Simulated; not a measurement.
Runs of the program on AlRu. It takes space group Pm-3m (No. 221, cubic). Conventional cell: a = 2.992 Å, b = 2.992 Å, c = 2.992 Å, α = 90.00°, β = 90.00°, γ = 90.00°. Ru (site symmetry m-3m) has 8 Al at 2.59 Å as nearest neighbours. Al (site symmetry m-3m) is surrounded by 8 Ru at 2.59 Å.

| task | level | cutoff (eV) | pressure (GPa) | V0 of scaled cells (Å³/atom) | B0 (GPa) |
| --- | --- | --- | --- | --- | --- |
| equation of state | r2SCAN | - | - | 13.27 | 221 |
| equation of state | LDA | - | - | 12.88 | (b) |
| equation of state | PBEsol | - | - | (a) | (c) |
| band structure | PBEsol | 241 | -3.4 | - | - |
| band structure | LDA | 241 | -8.2 | - | - |

Alike in all rows: potentials or basis all-electron LAPW, scalar-relativistic; no spin polarisation; cell as given; k mesh 9 × 9 × 9; smearing fermi-dirac 0.05 eV; basis error allowed 0.001 eV/atom.

Estimate the missing entries.

(a) 13.18; (b) 232; (c) 220.

Runs at the PBE level aren't shown here.

Cost: 5 timed runs behind this (inputs of 2 atoms) took 21 s to 2.2 min of wall time each (median 96 s), on one thread of Intel Xeon at 2.5 GHz (Skylake/Cascade Lake). The hosts were shared with other jobs. The program was a development build.
